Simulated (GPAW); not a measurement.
# AlP (F-43m) in GPAW: settings compared

The runs below take AlP through band structure, with rSCAN, SCAN.

All numbers are computed with GPAW 26.7.0; they aren't measurements. Logs are shortened: lines on timing, memory, paths and dates and some standing lists are left out, and cuts for length are marked. The log counts tension as positive stress, the text compression.

**Measured values to compare with.**

From a printed reference work, data compilation, for a bulk crystal of AlP at 4.2 K: band gap 2.505 eV (indirect).

How close the calculation comes is told below.

### 1 The structure

The structure is cubic, space group F-43m (No. 216). Conventional cell: a = 5.451 Å, b = 5.451 Å, c = 5.451 Å, α = 90.00°, β = 90.00°, γ = 90.00°. P (site symmetry -43m) has 4 Al at 2.36 Å as nearest neighbours. Al (site symmetry -43m) has 4 P at 2.36 Å as nearest neighbours.

### 2 Band structure, rSCAN

File run.py:

```python
from ase.dft.bandgap import bandgap
from ase.io import read, write
from ase.units import GPa
from gpaw import GPAW, PW

atoms = read('AlP.xyz')

calc = GPAW(mode=PW(600),
            xc='MGGA_X_RSCAN+MGGA_C_RSCAN',
            kpts={'size': (8, 8, 8), 'gamma': True},
            occupations={'name': 'fermi-dirac', 'width': 0.05},
            nbands=11,
            convergence={'density': 1e-05, 'energy': 1e-05},
            maxiter=150,
            txt='gpaw.txt')
atoms.calc = calc
energy = atoms.get_potential_energy()
forces = atoms.get_forces()
stress = atoms.get_stress()
calc.write('gs.gpw')
write('result.traj', atoms)
print(f'Energy: {energy:.6f} eV')
print('Forces (eV/A):')
print(forces.round(4))
print('Stress (GPa):', (stress / GPa).round(3))
print('Fermi level:', round(calc.get_fermi_level(), 4), 'eV')
print(f'Gap: {bandgap(calc)[0]:.4f} eV, direct: {bandgap(calc, direct=True)[0]:.4f} eV')

path = atoms.cell.bandpath('GXWKGLUWLK,UX', npoints=80, eps=1e-4)
bs_calc = calc.fixed_density(kpts=path, symmetry='off', nbands=21,
                             convergence={'bands': 'CBM+6.0', 'eigenstates': 1e-6}, txt='bands.txt')
bs = bs_calc.band_structure()
bs.write('bs.json')
print(f'Gap on the path: {bandgap(bs_calc)[0]:.4f} eV')
```

File AlP.xyz:

```xyz
2
Lattice="0.0000000000 2.7255000000 2.7255000000 2.7255000000 0.0000000000 2.7255000000 2.7255000000 2.7255000000 0.0000000000" Properties=species:S:1:pos:R:3 pbc="T T T"
P      4.0882500000      4.0882500000      4.0882500000
Al     0.0000000000      0.0000000000      0.0000000000
```

Potentials or basis: GPAW PAW data sets (gpaw-data 1.2.1), pw.

The run is started by

```
$ OMP_NUM_THREADS=1 python run.py
```

gpaw.txt:

```text
__  _  _
 | _ |_)|_||  |
 |__||  | ||/\| - 26.7.0

Input parameters:
  mode=PW(ecut=600.0),
  convergence={'density': 1e-05, 'energy': 1e-05},
  kpts=MonkhorstPack(size=(8, 8, 8), gamma=True),
  maxiter=150,
  nbands=11,
  occupations=Occupations(name='fermi-dirac', width=0.05),
  xc=XC(name='MGGA_X_RSCAN+MGGA_C_RSCAN')

Diagonalizing LCAO Hamiltonian
Converting LCAO to pw mode

                    P

       Al

Atoms  # Å, Bohr magnetons
|   | symbol |        x |        y |        z |    initial magnetic moments |
|---|--------|----------|----------|----------|-----------------------------|
| 0 |      P | 4.088250 | 4.088250 | 4.088250 | ( 0.0000,  0.0000,  0.0000) |
| 1 |     Al | 0.000000 | 0.000000 | 0.000000 | ( 0.0000,  0.0000,  0.0000) |

Unit cell  # Å
| periodic |        x |        y |        z |  lengths |    angles |
|----------|----------|----------|----------|----------|-----------|
|      yes | 0.000000 | 2.725500 | 2.725500 | 3.854439 | 60.000000 |
|      yes | 2.725500 | 0.000000 | 2.725500 | 3.854439 | 60.000000 |
|      yes | 2.725500 | 2.725500 | 0.000000 | 3.854439 | 60.000000 |

Number of symmetries: 24
Symmetry operations  # r_c * U_cc + t_c -> r_c
|    | kind |            matrix            |
|----|------|------------------------------|
|  0 |  E   |  1, 0, 0,  0, 1, 0,  0, 0, 1 |
|  1 |  σ   |  1, 0, 0,  0, 0, 1,  0, 1, 0 |
|  2 |  σ   |  1, 0,-1,  0, 1,-1,  0, 0,-1 |
|  3 |  C3  |  1, 0,-1,  0, 0,-1,  0, 1,-1 |
|  4 |  C3  |  1,-1, 0,  0,-1, 1,  0,-1, 0 |
|  5 |  σ   |  1,-1, 0,  0,-1, 0,  0,-1, 1 |
|  6 |  σ   |  0, 1, 0,  1, 0, 0,  0, 0, 1 |
|  7 |  C3  |  0, 1, 0,  0, 0, 1,  1, 0, 0 |
|  8 |  C2  |  0, 1,-1,  1, 0,-1,  0, 0,-1 |
|  9 |  S4  |  0, 1,-1,  0, 0,-1,  1, 0,-1 |
| 10 |  C3  |  0, 0, 1,  1, 0, 0,  0, 1, 0 |
| 11 |  σ   |  0, 0, 1,  0, 1, 0,  1, 0, 0 |
| 12 |  S4  |  0, 0,-1,  1, 0,-1,  0, 1,-1 |
| 13 |  C3  |  0, 0,-1,  0, 1,-1,  1, 0,-1 |
| 14 |  S4  |  0,-1, 1,  1,-1, 0,  0,-1, 0 |
| 15 |  C2  |  0,-1, 1,  0,-1, 0,  1,-1, 0 |
| 16 |  C3  |  0,-1, 0,  1,-1, 0,  0,-1, 1 |
| 17 |  S4  |  0,-1, 0,  0,-1, 1,  1,-1, 0 |
| 18 |  S4  | -1, 1, 0, -1, 0, 1, -1, 0, 0 |
| 19 |  C3  | -1, 1, 0, -1, 0, 0, -1, 0, 1 |
| 20 |  C3  | -1, 0, 1, -1, 1, 0, -1, 0, 0 |
| 21 |  S4  | -1, 0, 1, -1, 0, 0, -1, 1, 0 |
| 22 |  σ   | -1, 0, 0, -1, 1, 0, -1, 0, 1 |
| 23 |  C2  | -1, 0, 0, -1, 0, 1, -1, 1, 0 |

BZ-sampling:
  Number of BZ points: 512
  Number of IBZ points: 29

  Monkhorst-Pack size: [8, 8, 8]
  Monkhorst-Pack shift: [0.0625, 0.0625, 0.0625]

K-points  # in reciprocal-cell coordinates
|     |                                coordinates |     weight |
|-----|--------------------------------------------|------------|
|   0 | (  0.00000000,   0.00000000,   0.00000000) | 0.00195312 |
|   1 | (  0.12500000,   0.12500000,   0.00000000) | 0.01171875 |
|   2 | (  0.12500000,   0.12500000,   0.12500000) | 0.01562500 |
|   3 | (  0.25000000,   0.12500000,   0.12500000) | 0.02343750 |
|   4 | (  0.25000000,   0.25000000,   0.00000000) | 0.01171875 |
|   5 | (  0.25000000,   0.25000000,   0.12500000) | 0.04687500 |
|   6 | (  0.25000000,   0.25000000,   0.25000000) | 0.01562500 |
|   7 | (  0.37500000,   0.25000000,  -0.37500000) | 0.04687500 |
|   8 | (  0.37500000,   0.25000000,   0.12500000) | 0.04687500 |
|   9 | (  0.37500000,   0.25000000,   0.25000000) | 0.04687500 |
| ... |                                            |            |
|  28 | (  0.50000000,   0.50000000,   0.50000000) | 0.00781250 |

Plane wave coefficients: 1365
Cutoff: 600.0 eV

Spin-components: 1 (collinear spins)
Bands:           11
Projectors:      10
Spin-degeneracy: 2
Datatype:        complex128

Parallelization:
  kpt:    1
  domain: 1
  band:   1

Density:
  Valence electrons: 8.0
  Components: 1
  Grid points: [24 24 24]
  Charge: 0.0  # |e|

Potential:
  Grid points: [24 24 24]

species:
  P:
    name:    Phosphorus
    Z:       15.0
    valence: 5
    core:    10
    charge:  0.0  # [|e|]
    compensation charges:
      type: gauss
      rc: 0.30  # [Å]
      lmax: 2
    cutoffs:
      filter: 1.69  # [Å]
      core: 1.81  # [Å]
    projectors
    | kind |    occ | energy [eV] | rcut [Å] |
    |------|--------|-------------|----------|
    |   3s |  2.000 |     -13.968 |    0.953 |
    |   3p |  3.000 |      -5.506 |    0.953 |
    |    s |        |      13.244 |    0.953 |
    |    p |        |      21.705 |    0.953 |
    |    d |        |       0.000 |    0.953 |

    Using partial waves for P as LCAO basis

  Al:
    name:    Aluminium
    Z:       13.0
    valence: 3
    core:    10
    charge:  0.0  # [|e|]
    compensation charges:
      type: gauss
      rc: 0.34  # [Å]
      lmax: 2
    cutoffs:
      filter: 1.91  # [Å]
      core: 2.36  # [Å]
    projectors
    | kind |    occ | energy [eV] | rcut [Å] |
    |------|--------|-------------|----------|
    |   3s |  2.000 |      -7.753 |    1.085 |
    |   3p |  1.000 |      -2.712 |    1.085 |
    |    s |        |      19.459 |    1.085 |
    |    p |        |      24.499 |    1.085 |
    |    d |        |       0.000 |    1.085 |

    Using partial waves for Al as LCAO basis

Reference energy: -15906.336924  # eV

eigensolver:
  PPCG
  Converge bands: occupied
  niter=2

density mixing:
  MSR1-Mixer
  Pratt-step length: 0.05
  Maximum mixing coefficient: 0.75
  Old densities: 10
  SVD Regularization: 0.005
  Good broyden scale: 1.0
  Trust region scale: 1.0
  Backstep threshold: 4.0
  History deletion threshold: 6.0
  Fourier metric: weight=20.0, sigma=0.015

occupation numbers:
  Fermi-Dirac:
    width: 0.0500  # eV

poisson solver:
  ecut: 4800.0  # eV

xc functional:
  name: MGGA_X_RSCAN+MGGA_C_RSCAN with 2 nearest neighbor stencil

convergence criteria:
- Maximum integral of absolute [dens]ity change: 1e-05 electrons / valence electron
- Maximum [total energy] change in last 3 cyles: 1e-05 eV / valence electron
- Maximum integral of absolute [eigenst]ate change: 4e-08 eV^2 / valence electron
maximum number of iterations: 150

SCF iterations
|iter     | |      energy | eigst |  dens |
|---------|-|-------------|-------|-------|
|iter:   1| |  -22.830785 | -0.24 |       |
|iter:   2| |  -20.917414 | -1.51 | -0.79 |
|iter:   3| |  -20.867333 | -1.36 | -0.80 |
|iter:   4| |  -20.827969 | -2.38 | -1.28 |
|iter:   5| |  -20.831221 | -3.63 | -1.72 |
|iter:   6| |  -20.831387 | -4.94 | -2.47 |
|iter:   7| |  -20.831382 | -6.06 | -3.15 |
|iter:   8| |  -20.831383c| -7.48c| -3.86 |
|iter:   9| |  -20.831383c| -8.27c| -4.90 |
|iter:  10| |  -20.831383c| -9.13c| -5.68c|

Converged in 10 steps
Energy contributions relative to reference atoms: (reference = -15906.336924)

Energy contributions:
  Kinetic:          10.700090
  Coulomb:          -8.861362
  Zero:             -0.074354
  External:          0.000000
  Xc:              -22.595756
  Entropy:          -0.000000
  Spinorbit:         0.000000
  ----------------------------
  Free energy:     -20.831383
  Extrapolated:    -20.831383

dipole moment: (-6.433197, -6.433197, -6.433197)  # |e|*Ang

Fermi level: 5.040
Eigenvalues  # (at kpt = [0.000, 0.000, 0.000])
| band index |      eig [eV] | occ [0-2] |
|------------|---------------|-----------|
|          0 |        -7.942 |     2.000 |
|          1 |         4.078 |     2.000 |
|          2 |         4.078 |     2.000 |
|          3 |         4.078 |     2.000 |
|          4 |         8.071 |     0.000 |
|          5 |         9.022 |     0.000 |
|          6 |         9.022 |     0.000 |
|          7 |         9.022 |     0.000 |
|          8 |        13.362 |     0.000 |
|          9 |        13.362 |     0.000 |
|         10 |        15.299 |     0.000 |

Gap: 1.901 eV
Transition (v -> c):
  (s=0, k=0, n=3, [0.00, 0.00, 0.00]) -> (s=0, k=24, n=4, [0.50, 0.50, 0.00])
Direct/indirect transitions are different
Direct gap: 3.993 eV
Transition at: (s=0, k=0, n=3, [0.00, 0.00, 0.00])

Forces  # eV/Ang
|       x |        y |        z |
|---------|----------|----------|
| 0.00000 | -0.00000 | -0.00000 |  # P    0
| 0.00000 | -0.00000 |  0.00000 |  # Al   1

Stress tensor  # eV/Ang^3
|         x |         y |         z |
|-----------|-----------|-----------|
| -0.006929 |  0.000000 | -0.000000 |
|  0.000000 | -0.006929 |  0.000000 |
| -0.000000 |  0.000000 | -0.006929 |

# Writing to gs.gpw (mode='')
```

bands.txt:

```text
Diagonalizing LCAO Hamiltonian
Converting LCAO to pw mode
convergence criteria:
- Maximum integral of absolute [eigenst]ate change: 1e-06 eV^2 / valence electron
maximum number of iterations: 150

SCF iterations
|iter     | |      energy | eigst |  dens |
|---------|-|-------------|-------|-------|
[... 86 lines left out ...]
         [0.40277778, 0.40277778, 0.69444444],
         [0.38888889, 0.38888889, 0.72222222],
         [0.375     , 0.375     , 0.75      ],
         [0.625     , 0.25      , 0.625     ],
         [0.59375   , 0.1875    , 0.59375   ],
         [0.5625    , 0.125     , 0.5625    ],
         [0.53125   , 0.0625    , 0.53125   ],
         [0.5       , 0.        , 0.5       ]])),
  maxiter=150,
  nbands=21,
  occupations=Occupations(name='fermi-dirac', width=0.05),
  symmetry=Symmetry(point_group=False, time_reversal=False),
  xc=XC(name='MGGA_X_RSCAN+MGGA_C_RSCAN')
```

Wall time 1.7 min (1 thread of Intel Xeon at 2.70GHz, shared host); peak memory 0.28 GiB.

Results:

```yaml
Free_energy: -20.8314 eV
Pressure: 1.1 GPa
Band_gap_on_the_k_mesh: 1.90 eV, indirect (least direct gap 3.99 eV)
Band_gap_along_the_path: 1.90 eV, indirect (least direct gap 3.99 eV)
```

Levels at the corners of the path, in eV from the valence-band top:
```
point  band 1  band 2  band 3  band 4  band 5  band 6  band 7  band 8  band 9
    Γ  -12.02    0.00    0.00    0.00    3.99    4.94    4.94    4.94    9.28
    X   -9.57   -5.46   -2.20   -2.20    1.90    2.82   12.00   12.00   12.71
    W   -9.52   -5.04   -3.30   -2.90    4.71    6.48    6.59    6.95   12.21
    K   -9.60   -5.16   -3.54   -1.81    2.79    5.56    9.08    9.39   10.20
    Γ  -12.02    0.00    0.00    0.00    3.99    4.94    4.94    4.94    9.28
    L  -10.27   -5.70   -0.80   -0.80    3.31    5.20    5.20    8.98   12.12
    U   -9.60   -5.16   -3.54   -1.81    2.79    5.56    9.08    9.39   10.20
    W   -9.52   -5.04   -3.30   -2.90    4.71    6.48    6.59    6.95   12.21
    L  -10.27   -5.70   -0.80   -0.80    3.31    5.20    5.20    8.98   12.12
    K   -9.60   -5.16   -3.54   -1.81    2.79    5.56    9.08    9.39   10.20
    U   -9.60   -5.16   -3.54   -1.81    2.79    5.56    9.08    9.39   10.20
    X   -9.57   -5.46   -2.20   -2.20    1.90    2.82   12.00   12.00   12.71
```

Caveat: the PAW data sets were made with another functional, which shifts forces and pressure a little.

### 3 Band structure, SCAN

Changes to run.py since step 2:

```diff
@@ -5,6 +5,6 @@
 
-atoms = read('AlP.xyz')
+atoms = read('POSCAR')
 
 calc = GPAW(mode=PW(600),
-            xc='MGGA_X_RSCAN+MGGA_C_RSCAN',
+            xc='MGGA_X_SCAN+MGGA_C_SCAN',
             kpts={'size': (8, 8, 8), 'gamma': True},
```

File POSCAR:

```
AlP
1.0
    0.0000000000      2.7255000000      2.7255000000
    2.7255000000      0.0000000000      2.7255000000
    2.7255000000      2.7255000000      0.0000000000
P Al
1 1
Direct
    0.7500000000      0.7500000000      0.7500000000
    0.0000000000      0.0000000000      0.0000000000
```

Potentials or basis: GPAW PAW data sets (gpaw-data 1.2.1), pw.

The run is started by

```
$ OMP_NUM_THREADS=1 python run.py
```

Run time: 98 s. Hardware: 1 thread of Intel Xeon at 2.70GHz, shared host; peak memory 0.28 GiB.

Results (log left out):

| Quantity | Value |
| --- | --- |
| Free energy | -19.4125 eV |
| Pressure | 1.0 GPa |
| Band gap on the k mesh | 1.91 eV, indirect (least direct gap 4.02 eV) |
| Band gap along the path | 1.91 eV, indirect (least direct gap 4.02 eV) |

Levels at the corners of the path, in eV from the valence-band top:
```tsv
point	band 2	band 3	band 4	band 5	band 6	band 7
Γ	0.00	0.00	0.00	4.02	4.97	4.97
X	-5.47	-2.20	-2.20	1.91	2.84	12.01
W	-5.05	-3.29	-2.90	4.72	6.52	6.60
K	-5.17	-3.54	-1.81	2.80	5.58	9.11
Γ	0.00	0.00	0.00	4.02	4.97	4.97
L	-5.71	-0.80	-0.80	3.33	5.22	5.22
U	-5.17	-3.54	-1.81	2.80	5.58	9.11
W	-5.05	-3.29	-2.90	4.72	6.52	6.60
L	-5.71	-0.80	-0.80	3.33	5.22	5.22
K	-5.17	-3.54	-1.81	2.80	5.58	9.11
U	-5.17	-3.54	-1.81	2.80	5.58	9.11
X	-5.47	-2.20	-2.20	1.91	2.84	12.01
```

Caveat: the PAW data sets were made with another functional, which shifts forces and pressure a little.

### 4 Against experiment

Step 2. Measured gap of AlP: 2.505 eV (indirect; 4.2 K; a printed reference work, data compilation). This calculation gives 1.90 eV (-0.60 eV). The value is that of rSCAN, without temperature or zero-point motion.

Step 3. Measured gap of AlP: 2.505 eV (indirect; 4.2 K; a printed reference work, data compilation). This calculation gives 1.91 eV (-0.60 eV). The value is that of SCAN, without temperature or zero-point motion.
